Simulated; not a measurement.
## The Hf–S system

These are results of DFT PBE+D3(BJ), scalar-relativistic, plane waves, PAW, not measurements. All cells share a 420 eV cutoff and Γ-centred k meshes spaced at most about 0.3 Å⁻¹ (about 0.25 or finer for metals, 2π included). No spin polarisation.

The zero of energy is the elements' standard structures at the same level; no fitted shifts are applied.

Temperature and zero-point effects are left out. For metals, differences of a few meV/atom aren't resolved. These runs have no spin–orbit coupling, which can matter for Hf. Kohn–Sham gaps at this level usually fall short of measured ones.

Database cells and invented structures were relaxed alike (other known phases may be missing); the table has the lowest at each composition. Materials Project cells can be hypothetical.

```tsv
phase	lowest structure	reached from	V (Å³/atom)	ΔE_f (eV/atom)	above hull (eV/atom)	gap on mesh (eV)
Hf2S	P6_3/mmc (No. 194)	a Materials Project cell	19.0	-1.115	0.000	0.00
HfS	P-6m2 (No. 187)	a Materials Project cell	16.7	-1.647	0.000	0.00
HfS2	P-3m1 (No. 164)	a Materials Project cell	21.7	-1.612	0.000	0.89
HfS3	P2_1/m (No. 11)	a Materials Project cell	20.0	-1.267	0.000	1.03
```

On the hull of the phases computed: Hf2S, HfS, HfS2, HfS3. The deepest is HfS at -1.647 eV/atom. Some types were kept out of the candidates beforehand, so the set may lack a known form.
